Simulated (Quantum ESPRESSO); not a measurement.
The system is Fe.

```xyz
1
Lattice="-1.4430 1.4430 1.4430 1.4430 -1.4430 1.4430 1.4430 1.4430 -1.4430" Properties=species:S:1:pos:R:3 pbc="T T T"
Fe    0.0000    0.0000    0.0000
```

Base run:

| Quantity | Value |
| --- | --- |
| Program | Quantum ESPRESSO 7.5 |
| Functional | PBEsol |
| Potentials or basis | GBRV 1.5 PBEsol |
| Cutoff | 762 eV |
| Density cutoff | 6095 eV |
| k mesh | 9 × 9 × 9 |
| Occupations | fermi-dirac, width 0.05 eV |
| Spin | no spin polarisation |

Its results: band gap on the k mesh none (metal or under the smearing width); pressure -34.9 GPa.

Q: The run is repeated on the same cell with these changes: spin from no spin polarisation to collinear spin, ferromagnetic start. What comes out?

A: Band gap on the k mesh none (metal or under the smearing width); pressure -14.2 GPa; net moment 2.46 μB per cell; site moments Fe +2.50 μB.

Caveats: the pressure on the cell as given is tens of GPa (some runs).

Run times: of two timed runs behind this, the shorter needed 9.2 s of wall time and the longer 19 s, on 2 MPI ranks of Arm Neoverse V2. The hosts were shared with other jobs.
